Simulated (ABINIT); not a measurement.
# InP in ABINIT: the effect of functional

Crystal: InP.

```xyz
4
Lattice="4.1681 0.0000 0.0000 -2.0841 3.6097 0.0000 0.0000 0.0000 6.8400" Properties=species:S:1:pos:R:3 pbc="T T T"
In    0.0000    2.4065    0.0013
In    2.0841    1.2032    3.4213
P     0.0000    2.4065    2.5637
P     2.0841    1.2032    5.9837
```

Measurements of this composition are mostly on another form, of space group No. 216.

Alike in all runs:

| Quantity | Value |
| --- | --- |
| Program | ABINIT 10.8.3 (patched build) |
| Task | single point |
| Potentials or basis | JTH PAW PBE v2.0 |
| Cutoff | 707 eV |
| k mesh | 7 × 7 × 4 |
| Occupations | fermi-dirac, width 0.05 eV |
| Spin | no spin polarisation |

| functional | gap on the mesh (eV) | pressure (GPa) |
| --- | --- | --- |
| LDA | 0.41 | -2.8 |
| PBEsol | 0.54 | -1.2 |
| RPBE | 0.77 | 3.2 |
| BLYP | 0.52 | 4.8 |
| AM05 | 0.63 | -0.9 |
| r2SCAN | 1.08 | -0.2 |
| SCAN | ? | ? |
| revPBE | 0.74 | 2.7 |
| PW91 | 0.59 | 1.3 |
| WC | 0.51 | -1.1 |

Question: What does the run with functional SCAN give?

Answer: gap on the mesh 0.96 eV; pressure -0.6 GPa.

Caveats: the PAW data sets were made with another functional, which shifts forces and pressure a little; spin-orbit coupling is left out, which moves the levels of the heavy elements.

Runs at the PBE level aren't shown here.

Cost: 10 timed runs behind this (inputs of 4 atoms) needed 91 s to 4.3 min of wall time each (median 99 s), on one thread of Arm Neoverse V1. Among them: LDA single point, 91 s; revPBE single point, 94 s; RPBE single point, 95 s; PW91 single point, 1.7 min; PBEsol single point, 1.7 min; r2SCAN single point, 4.3 min. Each time covers all that its run computed. The hosts were shared with other jobs, which can slow a run.
